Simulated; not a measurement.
What does this script print? It uses an electronic-structure code, Python API.

`run_plan.py`
```python
"""Dry run for CdO2: grids, bands and k-points."""

import dft as az
import numpy as np

vectors = np.array([
    [3.47623, 0.0, 0.0],
    [-1.73811, 3.0105, 0.0],
    [0.0, 0.0, 4.14808],
])
structure = (
    az.Lattice.of(vectors)
    .atom("Cd", (0.0, 0.0, 0.0))
    .atom("O", (2 / 3, 1 / 3, 0.75578))
    .atom("O", (1 / 3, 2 / 3, 0.24422))
)

setup = (
    structure.calculation()
    .kpoints(8, 8, 6, center="gamma")
    .pseudopotentials("paw")
    .occupations("Fermi-Dirac", width=0.05)
    .functional("pbe")
)
session = setup.session()
print("features:", ", ".join(session.active_features))
print("SCF threshold (eV):", session.dr2_threshold)
planned = session.plan(dry_run=True)
told = planned.describe()
for name in ("ecut_ev", "ecutrho_ev", "n_bands", "nominal_top_band", "n_pw_range", "fft_dense", "fft_smooth", "n_sym_ops", "cell_volume_ang3"):
    print(f"{name:18s} {told[name]}")
print("irreducible k-points and weights")
for k, weight in zip(told.kpoints_frac, told.kweights):
    print(f"  {k[0]:8.4f} {k[1]:8.4f} {k[2]:8.4f}  {weight:.5f}")
```

```console
$ python run_plan.py
DeckWarning: basis.ecutwfc = 420 eV, auto-derived from the records' recommended cutoffs: set by Cd (normal level)
features: AnyPaw, Paw, PbeFamilyXc, FractionalOccupations
SCF threshold (eV): 1e-07
ecut_ev            420.0
ecutrho_ev         1680.0
n_bands            20
nominal_top_band   16
n_pw_range         [823, 862]
fft_dense          [24, 24, 30]
fft_smooth         [24, 24, 27]
n_sym_ops          12
cell_volume_ang3   43.41044705674223
irreducible k-points and weights
    0.0000   0.0000   0.0000  0.00260
    0.0000   0.0000   0.1667  0.00521
    0.0000   0.0000   0.3333  0.00521
    0.0000   0.0000  -0.5000  0.00260
    0.0000   0.1250   0.0000  0.01562
    0.0000   0.1250   0.1667  0.01562
    0.0000   0.1250   0.3333  0.01562
    0.0000   0.1250  -0.5000  0.01562
    0.0000   0.1250  -0.3333  0.01562
    0.0000   0.1250  -0.1667  0.01562
    0.0000   0.2500   0.0000  0.01562
    0.0000   0.2500   0.1667  0.01562
    0.0000   0.2500   0.3333  0.01562
    0.0000   0.2500  -0.5000  0.01562
    0.0000   0.2500  -0.3333  0.01562
    0.0000   0.2500  -0.1667  0.01562
    0.0000   0.3750   0.0000  0.01562
    0.0000   0.3750   0.1667  0.01562
    0.0000   0.3750   0.3333  0.01562
    0.0000   0.3750  -0.5000  0.01562
    0.0000   0.3750  -0.3333  0.01562
    0.0000   0.3750  -0.1667  0.01562
    0.0000  -0.5000   0.0000  0.00781
    0.0000  -0.5000   0.1667  0.01562
    0.0000  -0.5000   0.3333  0.01562
    0.0000  -0.5000  -0.5000  0.00781
    0.1250   0.1250   0.0000  0.01562
    0.1250   0.1250   0.1667  0.03125
    0.1250   0.1250   0.3333  0.03125
    0.1250   0.1250  -0.5000  0.01562
    0.1250   0.2500   0.0000  0.03125
    0.1250   0.2500   0.1667  0.03125
    0.1250   0.2500   0.3333  0.03125
    0.1250   0.2500  -0.5000  0.03125
    0.1250   0.2500  -0.3333  0.03125
    0.1250   0.2500  -0.1667  0.03125
    0.1250   0.3750   0.0000  0.03125
    0.1250   0.3750   0.1667  0.03125
    0.1250   0.3750   0.3333  0.03125
    0.1250   0.3750  -0.5000  0.03125
    0.1250   0.3750  -0.3333  0.03125
    0.1250   0.3750  -0.1667  0.03125
    0.2500   0.2500   0.0000  0.01562
    0.2500   0.2500   0.1667  0.03125
    0.2500   0.2500   0.3333  0.03125
    0.2500   0.2500  -0.5000  0.01562
    0.2500   0.3750   0.0000  0.01562
    0.2500   0.3750   0.1667  0.03125
    0.2500   0.3750   0.3333  0.03125
    0.2500   0.3750  -0.5000  0.01562
```
(Warnings from the package without file and line.)

The structure comes from a database and needn't be a stable phase.

Timing: the run behind this (3 atoms in its input) needed 0.5 s (wall time) on one thread of Intel Xeon Platinum 8488C (Sapphire Rapids). The host was shared with other jobs. The program was a development build.
